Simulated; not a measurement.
## Settings compared: FeN

input.yaml:

```yaml
crystal:
  lattice:
    - [1.388457, 2.404876, 0.0]
    - [-1.388457, 2.404876, 0.0]
    - [0.0, 0.0, 4.459984]
  atoms:
    - { symbol: "N", position: [0.3333, 0.3334, 0.25] }
    - { symbol: "N", position: [0.6666, 0.6667, 0.75] }
    - { symbol: Fe, position: [0.0, 0.0, 0.0] }
    - { symbol: Fe, position: [0.0, 0.0, 0.5] }
  symmetry: { tolerance: 0.0003 }
kpoints:
  mp_grid: { grid: [7, 7, 4], shift: [0, 0, 0] }
magnetization:
  spin_polarized: false
scf:
  occupations: { method: fermi_dirac }
hamiltonian:
  pseudopotentials: { kind: paw }
  xc: pbe
basis:
  ecutwfc: 420
output:
  forces: true
  stress: true
  eigenvalues: true
```

The command:

```bash
dft run input.yaml --threads 1 --pin off --max-ram 2560MiB --backend cpu --events-out ev --progress --plain --runs-dir out
```

Origin of the cell: a database entry, scaled a little.

The smearing width isn't typed, so it takes its default of 0.1 eV.

Output of this run (shortened):

```
Warning: the atoms were moved onto the symmetric positions of the space group found under crystal.symmetry.tolerance 3.0e-4 (fractional; no operation is sought that the atoms, as they stand i […]
Pseudopotentials: kind: paw
Pseudopotential: N, paw, valence charge 5, recommended cutoff 420 eV (normal), N.paw
Pseudopotential: Fe, paw, valence charge 16, recommended cutoff 420 eV (normal), Fe.paw
Functional definition: PBE
  exchange = pbe_x(kappa = kappa, mu = beta*pi^2/3)
  correlation = pbe_c(beta = beta)
Crystal: 4 atoms, lattice volume = 29.784 Å³
Basis set: ecut = 420 eV, 579 PW (Γ), exchange–correlation on 40×40×60 points (8 copies of the dense FFT grid, shifted against one another)
Bands: 26, of which v1, the nominal top of the filled ones, is band 21 counted from 1 (20 counted from 0)
Symmetry: 24 space group operations
Space group: P63/mmc (ITA 194), of the structure as read, at distance tolerance 9.3e-4 Å
[… 5 lines left out …]
Initial density: superposition of atomic densities (neutral atoms: chi_scale 0, normalization atom), corrected by the library's trained network
Functional: x = pbe(κ = 0.804, μ = 0.219515), c = pbe(β = 0.066725)
SCF iter   1: F=—  HF=-9728.066859 eV  Δρ=1.48e-2  dr2=4.21e-2
SCF iter   2: F=—  HF=-9728.061435 eV  Δρ=7.90e-3  dr2=1.33e-2
SCF iter   3: F=—  HF=-9728.059462 eV  Δρ=9.05e-4  dr2=1.19e-4
SCF iter   4: F=—  HF=-9728.059456 eV  Δρ=3.80e-4  dr2=2.21e-5
SCF iter   5: F=—  HF=-9728.059470 eV  Δρ=7.07e-5  dr2=1.02e-6
SCF iter   6: F=—  HF=-9728.059471 eV  Δρ=3.02e-5  dr2=1.13e-7
SCF iter   7: F=-9728.059471 eV  HF=-9728.059471 eV  Δρ=8.61e-6  dr2=1.91e-8
SCF 1 converged in 7 iterations: F = -9728.059471 eV  dr2 = 1.91e-8
SCF converged after 7 iterations
Free energy (F): -9728.059471 eV
Harris-Foulkes:  -9728.059471 eV  (|F-HF|=1.87e-9)
Internal energy: -9727.895476 eV  (E = F + TS)
E sigma→0 (E₀):  -9727.977474 eV
Entropy (-TS):   -0.163994 eV (-40.999 meV/atom)
Fermi energy:    19.868833 eV
--- Per-component energies (eV) ---
  E_band       = -306.837576
  E_kinetic    = 976.505461
  E_local      = -4403.860188  (includes V_loc(G=0)·N_el)
  E_nonlocal   = 522.651712
  E_hartree    = 1842.953678
  E_xc         = -360.106201
  E_vxc        = -462.355982  (∫ρ·V_xc dr)
  E_paw        = -2981.397201  (= ΣΔE_a)
  E_vpaw       = -625.696225  (= ΣTr[D̂ρ^β])
  E_aug_tail   = 0.002283  (compensation charges beyond the density's cutoff)
  E_ewald      = -5324.645021
  E_smearing   = -0.163994  (= −TS)
  Σ components = -9728.059471   (vs F -9728.059471, Δ=0.00e0)
--- Forces (eV/Å), atoms counted from 1 ---
  atom   1  N      0.000000     0.000000     0.000000
  atom   2  N      0.000000     0.000000     0.000000
  atom   3  Fe    -0.000000     0.000000     0.000000
  atom   4  Fe     0.000000     0.000000    -0.000000
  max |Σ_I F_I| component: 0.0 eV/Å
--- Stress (GPa, compression-positive) ---
       16.428459       0.000000       0.000000
        0.000000      16.428459       0.000000
        0.000000       0.000000      51.393009
  P = ⅓ Tr σ = 28.0833 GPa (280.833 kbar)
```

The same input was run again with these changes:

1. `crystal.symmetry` { tolerance: 0.0003 } → { detect: false }
2. `accuracy` default → medium; `kpoints.mp_grid.grid` [7, 7, 4] → [9, 9, 5]
3. `hamiltonian.hubbard` default → { sites: [{ species: Fe, l: d, u_eff: 6.0 }], double_counting: fll }; `scf.occupations.method` fermi_dirac → tetrahedron
4. `scf.convergence.dr2_threshold` default → 1.0e-06

```csv
run,end,SCF iterations,P (GPa),max force component (eV/Å),gap on mesh (eV),moment (μB),ΔE(σ→0) (meV/atom)
base,converged,7,28.08,0.000,none,–,0
1,converged,7,28.08,0.002,none,–,0.00
2,converged,7,28.13,0.000,none,–,2.26
3,converged,11,38.91,0.000,none,–,–
4,converged,6,28.08,0.000,none,–,0.00
```

Energies are compared only where functional, datasets, charge and starting cell are the same.

Caveats of the base run: no spin polarisation, so a magnetic state may lie lower; the k mesh is coarse if the cell is a metal.

Run 3: forces and stress under tetrahedra may miss the slope of the energy.
Run 4: the SCF threshold is loose for forces.

The base run ran for 1.4 s on 1 thread of Arm Neoverse V1, with other jobs on the host, peak memory 0.28 GiB, from the program's own first density.
